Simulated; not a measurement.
## Field gradients of K2SnH6O6 from run to run

Cell of run 1: a structure deposited in the COD whose atoms were relaxed with PBE, the cell held.

Space group R-3:H (No. 148); a = 6.5410, c = 12.8130 Å, γ = 120.00°.

| site | Wyckoff | site symmetry | x | y | z |
| --- | --- | --- | --- | --- | --- |
| K | 6c | 3. | 0.0000 | 0.0000 | 0.2896 |
| Sn | 3a | -3. | 0.0000 | 0.0000 | 0.0000 |
| H | 18f | 1 | 0.7701 | 0.6623 | 0.4711 |
| O | 18f | 1 | 0.8740 | 0.6302 | 0.4265 |

One atom of each set is listed; the run and its k-mesh use a cell of 15 atoms with edges of 5.70, 5.70, 5.70 Å.

All runs are DFT with the program (plane waves and PAW, scalar-relativistic unless spin–orbit coupling is named, Γ-centred meshes, Fermi–Dirac smearing where given) in this cell.

Run 1: PBE, atoms relaxed; 420 eV, 5×5×5 k-points, smearing 0.02 eV.
Run 2: r2SCAN, at the relaxed atoms; 500 eV, 5×5×5 k-points, smearing 0.02 eV.
Run 3: PBE, at the relaxed atoms; 350 eV, 5×5×5 k-points, smearing 0.02 eV; this cutoff lies below the one recommended for these PAW files.

Q: What does each run give, and what moves the gradients most?

A: 

```
run   Sn V_zz (η)   H V_zz (η)    O V_zz (η)
  1  -2.81 (0.00)  3.43 (0.04)  10.32 (0.93)
  2  -2.50 (0.00)  3.35 (0.04)  10.72 (0.88)
  3  -2.82 (0.00)  3.42 (0.04)  10.21 (0.92)
```

V_zz in 10²¹ V/m²; 3 of the 4 sets of like atoms are followed. Against run 1, the gradient tensors on these sites move by at most 0.48 in run 2 (O), 0.12 in run 3 (O). Taken one at a time, the functional (r2SCAN with its higher cutoff) moves the tensors on these sites by up to 0.48 (largest principal value of the change, on O), the cutoff by 0.12 (O).

Without spin–orbit coupling (the program notes it for Sn) the gradients can shift by some per cent, and by up to a factor of two, as the program warns. With these PAW files V_zz is typically within 2 to 3 % of all-electron values, but misses above 10 % occur on Sn. In run 2 the atoms aren't at the calculated equilibrium (largest force 0.44 eV/Å). The entry's hydrogen positions were far off; the other atoms hardly move on relaxation.

Timing: 3 timed runs behind this (inputs of 15 atoms) needed 16 to 84 s of wall time each, on one thread of Arm Neoverse V1. Launch command: `dft run input.yaml --threads 1 --pin off --max-ram 2560MiB --backend cpu --events-out ev --progress --plain --runs-dir out`. The hosts were shared, and the program was a development build.
